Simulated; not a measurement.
# Barrier of one jump, Na in SnS2

Method: DFT PBE, scalar-relativistic, plane waves, PAW. Settings: 420 eV cutoff, 2×2×2 k-mesh, Gaussian smearing of 0.02 eV, no spin polarisation.

Host crystal, relaxed:

```yaml
crystal:
  lattice:
    - [3.70312, 0.00000, 0.00000]
    - [-1.85156, 3.20700, 0.00000]
    - [0.00000, 0.00000, 6.82768]
  atoms:
    - { symbol: Sn, position: [0.00000, 0.00000, 0.00000] }
    - { symbol: S, position: [0.33333, 0.66667, 0.21645] }
    - { symbol: S, position: [0.66667, 0.33333, 0.78355] }
```

In a supercell of 12 host sites with charge +1, interstitial Na hops to an equivalent place, moving 3.70 Å between the relaxed ends. Climbing-image nudged elastic band at fixed cell with images 0 (start) to 6 (end), the path measured over all atoms, converged to 0.05 eV/Å; the order of the saddle wasn't checked, and the small cell leaves errors of about a tenth of an eV.

Supercell rows in host cell vectors: 0 0 -1; 0 -2 0; -2 0 0. Na was set at (0.000, 0.000, 0.500) of the host cell.

At the relaxed start Na has 2 S at 2.88 Å, 4 S at 2.89 Å.

(1) How high is the barrier, and where does the atom pass?

## Answers

(1) 0.39 eV at image 4, where Na has 1 S at 2.50 Å, 2 S at 2.62 Å.

Cost: 1 run of about 6.5 core-minutes, on Intel Xeon 6975P-C (Granite Rapids) (shared hosts).